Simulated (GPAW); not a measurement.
The system is TiP.

```
CELL_PARAMETERS angstrom
4.23391 0.00000 0.00000
-2.11696 3.66667 0.00000
0.00000 0.00000 4.87092
ATOMIC_POSITIONS crystal
Ti 0.33333 0.66667 0.25000
Ti 0.66667 0.33333 0.75000
P 0.66667 0.33333 0.25000
P 0.33333 0.66667 0.75000
```

The cell comes from a database or a generator and needn't be the stable form of this composition.

* Program: GPAW 26.7.0
* Task: relaxation of cell and atoms
* Functional: PBEsol
* Dispersion: D3
* Potentials or basis: PAW data sets generated in the run's folder for this functional
* Cutoff: 600 eV
* Basis: pw
* k mesh: 5 × 5 × 4
* Occupations: fermi-dirac, width 0.05 eV
* Spin: no spin polarisation

At the start: pressure -5.6 GPa; volume 18.90 Å³/atom.

Q: How do energy, volume and symmetry change on relaxing?

A: Over 6 steps the energy falls by 15.8 meV/atom and the volume is 17.93 Å³/atom (-5.1 %); space group P6_3/mmc (No. 194, to 0.05 Å).

The path:
| step | energy change (eV) | largest force (eV/Å) | pressure (GPa) | volume (Å³) |
| --- | --- | --- | --- | --- |
| 1 | 0.0000 | 0.0000 | -5.55 | 75.62 |
| 2 | -0.0160 | 0.0000 | -4.88 | 75.09 |
| 3 | -0.0618 | 0.0000 | 0.30 | 71.52 |
| 4 | -0.0627 | 0.0000 | 0.00 | 71.70 |
| 5 | -0.0629 | 0.0000 | -0.05 | 71.73 |
| 6 | -0.0631 | 0.0000 | -0.09 | 71.74 |

Final structure:
```
CELL_PARAMETERS angstrom
4.15450 0.00000 0.00000
-2.07725 3.59790 0.00000
0.00000 0.00000 4.79917
ATOMIC_POSITIONS crystal
Ti 0.33333 0.66667 0.25000
Ti 0.66667 0.33333 0.75000
P 0.66667 0.33333 0.25000
P 0.33333 0.66667 0.75000
```

Caveat: the real-space grid changes only in steps as the cell moves; pairwise dispersion overbinds metals, which lowers pressure and volume.

Cost: the PBEsol+D3 cell relaxation behind this (4 atoms in its input) took 2.3 min on one thread of Arm Neoverse V1. The host was shared with other jobs, which can slow a run.
